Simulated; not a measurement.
Computed with DFT PBE, scalar-relativistic, plane waves, PAW. All cells share a 420 eV cutoff and Γ-centred k meshes spaced at most about 0.3 Å⁻¹ (about 0.25 or finer for metals, 2π included). No spin polarisation.

Temperature and zero-point effects are left out.

Compare these two cells of CdGeAs2, each relaxed at this level.

A.

```cif
data_structure
_symmetry_space_group_name_H-M 'P-3m1'
_symmetry_Int_Tables_number 164
_cell_length_a 3.8005
_cell_length_b 3.8005
_cell_length_c 6.8908
_cell_angle_alpha 90.000
_cell_angle_beta 90.000
_cell_angle_gamma 120.000
_cell_volume 86.19
loop_
_atom_site_label
_atom_site_type_symbol
_atom_site_symmetry_multiplicity
_atom_site_Wyckoff_symbol
_atom_site_fract_x
_atom_site_fract_y
_atom_site_fract_z
_atom_site_occupancy
Cd1 Cd 1 a 0.00000 0.00000 0.00000 1
Ge1 Ge 1 b 0.00000 0.00000 0.50000 1
As1 As 2 d 0.33333 0.66667 0.27165 1
```

B.

```cif
data_structure
_symmetry_space_group_name_H-M 'I-42d'
_symmetry_Int_Tables_number 122
_cell_length_a 6.0524
_cell_length_b 6.0524
_cell_length_c 11.4687
_cell_angle_alpha 90.000
_cell_angle_beta 90.000
_cell_angle_gamma 90.000
_cell_volume 420.11
loop_
_atom_site_label
_atom_site_type_symbol
_atom_site_symmetry_multiplicity
_atom_site_Wyckoff_symbol
_atom_site_fract_x
_atom_site_fract_y
_atom_site_fract_z
_atom_site_occupancy
Cd1 Cd 4 b 0.50000 0.00000 0.25000 1
Ge1 Ge 4 a 0.00000 0.00000 0.00000 1
As1 As 8 d 0.22330 0.75000 0.12500 1
```

Problem. Which form is favoured at zero pressure, and by what margin per atom?

Solution. B is lower, by 227 meV/atom. A has space group P-3m1 (No. 164), 21.5 Å³/atom and no gap on its mesh; B has the chalcopyrite type, space group I-42d (No. 122), 26.3 Å³/atom and a gap of 0.12 eV. Counting As atoms around Cd and Ge (those within 1.25 times the shortest such distance or 1.15 times the sum of covalent radii), A has Cd 6, Ge 6 and B has Cd 4, Ge 4. The lower one is the more open, so pressure narrows the difference. In A, around Cd lie 6 As at 2.88 Å, 2 Ge at 3.45 Å and 6 Cd at 3.80 Å; around Ge lie 6 As at 2.70 Å and 2 Cd at 3.45 Å; As has 3 Ge at 2.70 Å and 3 Cd at 2.88 Å. In B, Cd has 4 As at 2.67 Å; Ge has 4 As at 2.48 Å; around As lie 2 Ge at 2.48 Å and 2 Cd at 2.67 Å. Origin: A, invented; B, reached from a Materials Project cell.

Kohn–Sham gaps at this level usually fall short of measured ones. Cells relaxed within their symmetry can be saddle points.
